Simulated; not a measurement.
## CaAlSiH: pressure and energy change against displacement

Results calculated with an electronic-structure code, not measured. All atoms of one element of a crystal moved along a line, all else fixed, by plane-wave density functional theory with PAW datasets, free energies less that of the undisturbed cell, pressure positive in compression; scalar-relativistic.

The cell before atoms are moved (space group P3m1, No. 156):
```
CaAlSiH
1.0
      4.1433     0.0000     0.0000
     -2.0716     3.5882     0.0000
      0.0000     0.0000     4.6982
Ca Al Si H
1 1 1 1
Direct
  0.00000 0.00000 0.99990
  0.66670 0.33330 0.45710
  0.33330 0.66670 0.56590
  0.66670 0.33330 0.08380
```

Settings of every row: functional LDA; dispersion none; spin none; wave cutoff 420 eV; k mesh 9x9x8; occupations gaussian; smearing width 0.03 eV; k shift 0x0x0; start as given; moved element Ca; direction 0, 0, 1 Cartesian unit vector.

Limits: odd k mesh can miss points on the zone edge; reference crystal is not relaxed; the cell comes from a prototype or a list of computed structures and needn't be the stable phase.

| row | displacement (Å) | pressure (GPa) | energy change (eV a cell) | force along direction (eV/Å summed over the moved atoms) |
| --- | --- | --- | --- | --- |
| 1 | -0.1 | -3.421 | 0.0123 | 0.2583 |
| 2 | -0.075 | -3.499 | 0.0067 | 0.1913 |
| 3 | -0.05 | -3.565 | 0.0027 | 0.1228 |
| 4 | -0.025 | -3.617 | 0.0005 | 0.0544 |
| 5 | 0 | -3.657 | 0 | -0.0137 |
| 6 | 0.025 | ? | ? | ? |
| 7 | 0.05 | -3.696 | 0.0041 | -0.1495 |
| 8 | 0.075 | -3.697 | 0.0087 | -0.2175 |
| 9 | 0.0875 | -3.692 | 0.0116 | -0.2515 |
| 10 | 0.1 | -3.684 | 0.0149 | -0.2856 |

Question: what pressure and energy change should row 6 give?

Worked fit of pressure. Take t = displacement, in Å. The shown rows have t = -0.1, -0.075, -0.05, -0.025, 0, 0.05, 0.075, 0.0875, 0.1. Least squares give pressure = −3.6566 − 1.316 × t + 10.42 × t² GPa; a straight line predicts inner rows, each left out in turn, worse (root mean square 0.035 against 0.00039 GPa). All shown rows lie on it to the printed digit. The withheld row has t = 0.025, so the fit gives −3.6566 − 1.316 × (0.025) + 10.42 × (0.025)² = -3.683 GPa.

The calculation gave -3.683 GPa. The fit meets it to the printed digit.

Worked fit of energy change. Take t = displacement, in Å. The shown rows have t = -0.1, -0.075, -0.05, -0.025, 0, 0.05, 0.075, 0.0875, 0.1. Least squares give energy change = 0 + 0.0133 × t + 1.362 × t² eV a cell; a straight line predicts inner rows, each left out in turn, worse (root mean square 0.0046 against 3.8e-05 eV a cell). The rows lie off it by 0.0000, 0.0000, 0.0000, 0.0000, 0.0000, 0.0000, 0.0000, 0.0000, -0.0001. The withheld row has t = 0.025, so the fit gives 0 + 0.0133 × (0.025) + 1.362 × (0.025)² = 0.0012 eV a cell.

The calculation gave 0.0012 eV a cell. The fit meets it to the printed digit.

The other values of row 6: force along direction -0.0815 eV/Å summed over the moved atoms.
